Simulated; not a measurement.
# A series in volume per atom on HfRu

Periodic Kohn-Sham DFT of a crystal at fixed atoms; pressure and stress are positive in compression; the energy is the free energy less that of spherical unpolarised free atoms; site moments are those in the method's own spheres, positive along +z. The results are calculated, by an electronic-structure code.

Cell of the first row (space group Pm-3m, No. 221):
```
cell vectors (Å)
   3.1597     0.0000     0.0000
   0.0000     3.1597     0.0000
   0.0000     0.0000     3.1597
atoms (fractions of the cell vectors)
Hf  0.00000  0.00000  0.00000
Ru  0.50000  0.50000  0.50000
```

Settings of every row: method all-electron LAPW; functional PBE; relativity scalar; k mesh 11x11x11; filling fermi-dirac; smearing width 0.08 eV; basis error target 0.5 meV/atom; nucleus gaussian.

Atom start moment: 0 on all atoms.

Limits: no spin-orbit coupling on heavy atoms.

```csv
row,volume per atom (Å³),energy less free atoms (eV/atom),pressure (GPa)
1,15.773,-8.9754,19.185
2,16.268,?,?
3,16.771,-9.0466,4.419
4,17.274,-9.051,-1.526
5,17.777,-9.0379,-6.643
```

Question: what energy less free atoms and pressure should row 2 give?

Worked fit of energy less free atoms. Take u = (V_r/V)^(2/3) − 1 with V_r = 17.023 Å³ an atom, which is twice the finite (Eulerian) strain; such expansions in the strain, on which the Birch-Murnaghan equation of state is built, carry the rest volume and the bulk modulus. The shown rows have u = 0.05216, 0.00999, -0.00971, -0.02848. Least squares give energy less free atoms = −9.05113 + 0.2127 × u + 23.758 × u² eV/atom; a straight line predicts inner rows, each left out in turn, worse (root mean square 0.023 against 9.2e-05 eV/atom). All shown rows lie on it to the printed digit. Its lowest point lies at u = -0.0045, or V = 17.14 Å³ an atom, and the curvature there gives the bulk modulus at fixed shape and fractions, B = (4/9)(1 + u)² E″(u)/V = 196 GPa. The withheld row has u = 0.03071, so the fit gives −9.05113 + 0.2127 × (0.03071) + 23.758 × (0.03071)² = -9.0222 eV/atom.

The calculation gave -9.0222 eV/atom. The fit meets it to the printed digit.

Worked fit of pressure. Take u = (V_r/V)^(2/3) − 1 with V_r = 17.023 Å³ an atom, which is twice the finite (Eulerian) strain; such expansions in the strain, on which the Birch-Murnaghan equation of state is built, carry the rest volume and the bulk modulus. The shown rows have u = 0.05216, 0.00999, -0.00971, -0.02848. Least squares give pressure = 1.3285 + 301.912 × u + 774.96 × u² GPa; a straight line predicts inner rows, each left out in turn, worse (root mean square 0.77 against 0.0082 GPa). The rows lie off it by 0.000, -0.003, 0.004, -0.002. The pressure vanishes at u = -0.0045, or V = 17.14 Å³ an atom, and there the bulk modulus at fixed shape and fractions is B = −V dP/dV = (2/3)(1 + u) dP/du = 196 GPa. The withheld row has u = 0.03071, so the fit gives 1.3285 + 301.912 × (0.03071) + 774.96 × (0.03071)² = 11.331 GPa.

The calculation gave 11.317 GPa. The fit lies 0.014 GPa (0.054 % of the column's range) above it; its largest miss of a shown row is 0.004 GPa.

Timing: 5 timed runs behind this (inputs of 2 atoms) needed 33 to 44 s of wall time each (median 35 s), on one thread (processor not recorded). The program was a development build.
